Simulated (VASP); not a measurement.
InTe:

```xyz
2
Lattice="0.0000 3.0800 3.0800 3.0800 0.0000 3.0800 3.0800 3.0800 0.0000" Properties=species:S:1:pos:R:3 pbc="T T T"
Te    3.0800    3.0800    3.0800
In    0.0000    0.0000    0.0000
```

```yaml
Program: VASP 6.6.1
Task: relaxation of cell and atoms
Functional: rev-vdW-DF2
Potentials_or_basis: VASP PAW PBE potentials, release 64 (Te, In_d)
Cutoff: 600 eV
k_mesh: 8 × 8 × 8
Occupations: fermi-dirac, width 0.05 eV
Spin: no spin polarisation
```

At the start: pressure 2.3 GPa; volume 29.22 Å³/atom.

**Question.** Where does the relaxation end?

**Answer.** Over 10 steps the energy falls by 8.2 meV/atom and the volume is 30.50 Å³/atom (+4.4 %); space group Fm-3m (No. 225, to 0.05 Å).

Step by step:
```
step  energy change (eV)  largest force (eV/Å)  pressure (GPa)  volume (Å³)
   1              0.0000                0.0000            2.35        58.44
   2             -0.0141                0.0000           -0.72        62.13
   3             -0.0164                0.0000           -0.07        60.95
   4             -0.0163                0.0000            0.16        60.87
   5             -0.0164                0.0000            0.13        60.89
   6             -0.0164                0.0000            0.10        60.94
   7             -0.0164                0.0000            0.11        60.94
   8             -0.0164                0.0000            0.08        60.95
   9             -0.0164                0.0000            0.07        60.97
  10             -0.0164                0.0000            0.05        61.01
```

Final structure:
```xyz
2
Lattice="0.0000 3.1245 3.1245 3.1245 0.0000 3.1245 3.1245 3.1245 0.0000" Properties=species:S:1:pos:R:3 pbc="T T T"
Te    3.1245    3.1245    3.1245
In    0.0000    0.0000    0.0000
```

Caveat: the PAW data sets were made with another functional, which shifts forces and pressure a little.

Run time: the rev-vdW-DF2 cell relaxation behind this (2 atoms in its input) took 5 min (wall time) on one MPI rank of AMD EPYC 9R45 (Zen 5). The command was `mpirun -np 1 vasp_std > vasp.out`. The host was shared, so the time is rough.
